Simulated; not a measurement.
# LiBi: response to biaxial strain in the a-b plane

The task here is to estimate one member of a computed series from the others.

Program: an electronic-structure code. Level of theory: DFT PBE, scalar-relativistic, plane waves, PAW. These are calculated values, not measurements.

2 further runs of the same task are left out: 2 set aside as unsound or not needed.

## The starting structure

The structure is tetragonal, space group P4/mmm (No. 123). Conventional cell: a = 3.349 Å, b = 3.349 Å, c = 4.306 Å, α = 90.00°, β = 90.00°, γ = 90.00°. Li (site symmetry 4/mmm) has 8 Bi at 3.20 Å and 4 Li at 3.35 Å as nearest neighbours. Around Bi (site symmetry 4/mmm) lie 8 Li at 3.20 Å and 4 Bi at 3.35 Å.

Coordinates:

```
CELL_PARAMETERS angstrom
3.34889 0.00000 0.00000
0.00000 3.34889 0.00000
0.00000 0.00000 4.30645
ATOMIC_POSITIONS crystal
Li 0.50000 0.50000 0.50000
Bi 0.00000 0.00000 0.00000
```

It goes back to an entry of the Materials Project, which need not be the stable form.

This cell was relaxed beforehand with the same method: volume 24.15 Å³/atom, gap on the mesh none (metal).

The unstrained cell was computed beforehand with the same settings: E(σ→0) = -12601.9918 eV for 2 atoms, gap none (metal).

Set-up of the first run:

input.yaml

```yaml
crystal:
  lattice:
    - [3.3154008706, 0.0, 0.0]
    - [0.0, 3.3154008706, 0.0]
    - [0.0, 0.0, 4.3322883529]
  atoms:
    - { symbol: Li, position: [0.5, 0.5, 0.5] }
    - { symbol: Bi, position: [0.0, 0.0, 0.0] }
basis:
  ecutwfc: 420
kpoints:
  mp_grid: { grid: [12, 12, 10] }
hamiltonian:
  xc: pbe
scf:
  occupations: { method: gaussian, width: 0.1 }
output:
  forces: true
  stress: true
  eigenvalues: true
relax:
  adjacent_minimum: "off"
  f_tol: 0.008
  max_steps: 40
  cell: { stress_tol: 0.05, fix: [a, b, gamma] }
```

Steps of the session up to this table: The cell strained by -1.0 %; The cell strained by +1.0 %; At -2.0 %; At +2.0 %; Strain -3.0 %; The cell strained by +3.0 %.

One of the session's tables, all rows but one given; the rest of the session is left out.

Lengths are those of the vectors of the cell that was run; stresses in GPa:

| strain (%) | ΔE (meV/atom) | a (Å) | b (Å) | c (Å) |
| --- | --- | --- | --- | --- |
| -3.0 | 13.1 | 3.248 | 3.248 | 4.407 |
| -2.0 | 5.4 | 3.282 | 3.282 | 4.371 |
| -1.0 | 1.0 | 3.315 | 3.315 | 4.342 |
| +0.0 | 0.0 | 3.349 | 3.349 | 4.306 |
| +1.0 | ? | ? | ? | ? |
| +2.0 | 1.5 | 3.416 | 3.416 | 4.133 |
| +3.0 | 3.3 | 3.449 | 3.449 | 4.066 |

Q: Estimate the row for strain (%) = +1.0 from the others.

Worked estimate for «ΔE (meV/atom)». A straight line through the neighbours (0.0, 0.0) and (2.0, 1.5) gives 0.0 + (1.5 − 0.0) × (1.0 − 0.0) / (2.0 − 0.0) = 0.8; a parabola fitted to 4 rows on both sides gives 0.3.

The run gave: ΔE (meV/atom): 0.7; a (Å): 3.382; b (Å): 3.382; c (Å): 4.223. In «ΔE (meV/atom)» the line misses by +0.1 and the parabola by -0.4.

ΔE is over the unstrained cell. Stress in GPa, positive in compression, on the Cartesian axes of the input. 

Wall times with 2 atoms in the input: PBE single point, 8.4 s; PBE cell relaxation (7 runs), 9.2 to 35 s each. They ran on one thread (processor not recorded). This isn't a like-for-like benchmark. The program was a development build.
